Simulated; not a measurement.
CdSnAs2: single point with PBE0

**The experiment to reproduce.**

From a printed reference work, data compilation, original work of 1975, for a bulk crystal of CdSnAs2 at 300 K: band gap 0.26 eV (direct).

Crystal: CdSnAs2.

```
CELL_PARAMETERS angstrom
-3.07305 3.07305 6.02116
3.07305 -3.07305 6.02116
3.07305 3.07305 -6.02116
ATOMIC_POSITIONS crystal
Sn 0.50000 0.50000 0.00000
Sn 0.25000 0.75000 0.50000
Cd 0.75000 0.25000 0.50000
Cd 0.00000 0.00000 0.00000
As 0.87500 0.37964 0.00464
As 0.12964 0.12500 0.50464
As 0.37500 0.87036 0.99536
As 0.62036 0.62500 0.49536
```

The cell is a database's computed one.

* Program: an electronic-structure code
* Task: single point
* Functional: PBE0
* Potentials or basis: built-in PAW
* Cutoff: 420 eV (not typed: the program's choice for these potentials)
* k mesh: 4 × 4 × 4
* Occupations: fermi-dirac, width 0.05 eV
* Spin: no spin polarisation

| Item | Value |
| --- | --- |
| Pressure | -0.3 GPa |
| Largest force | 0.082 eV/Å |
| Band gap on the k mesh | 0.73 eV, direct |

Forces in eV/Å, atoms in the order of the input:
```
Sn   0.000  0.000  0.000
Sn   0.000  0.000  0.000
Cd   0.000  0.000  0.000
Cd   0.000  0.000  0.000
As   0.082  0.000  0.000
As   0.000  0.082  0.000
As  -0.082  0.000  0.000
As   0.000 -0.082  0.000
```

Levels at points of the mesh, in eV from the valence-band top:
```
              k point  band 60  band 61  band 62  band 63  band 64  band 65  band 66  band 67  band 68  band 69
   (0.00, 0.00, 0.00)    -2.38    -2.38    -0.11    -0.11     0.00     0.73     2.54     3.08     4.40     4.40
  (0.00, 0.00, -0.50)    -1.72    -1.16    -1.16    -0.78    -0.78     1.83     1.83     3.76     3.76     5.29
  (0.00, -0.50, 0.00)    -2.55    -2.23    -1.73    -1.43    -0.92     3.13     3.47     3.81     4.66     4.85
(-0.50, -0.50, -0.50)    -2.58    -1.80    -1.80    -1.29    -1.29     2.60     2.60     2.71     2.71     3.60
```

Wall time 76 s on 1 × NVIDIA H100 80GB HBM3 with 2 threads of AMD EPYC 7R13 Processor (Zen 3), on a shared host, peak memory 5.1 GiB.

A measured gap of CdSnAs2 is 0.26 eV (direct; 300 K; a printed reference work, data compilation, original work of 1975); the calculated 0.73 eV misses it by +0.47 eV. 2 values of this kind are on record (0.26 to 0.278 eV); this one was drawn at random. Spin-orbit coupling on As, Cd, Sn is left out. The value is that of PBE0, without temperature or zero-point motion. The cell is a database's relaxed one, not the measured one, which moves gaps too.

Caveat: spin-orbit coupling is left out, which moves the levels of the heavy elements; the PAW data sets come from PBE, with cores solved anew for the run's functional, which leaves a small shift of forces and pressure; the thresholds are loose for stress.
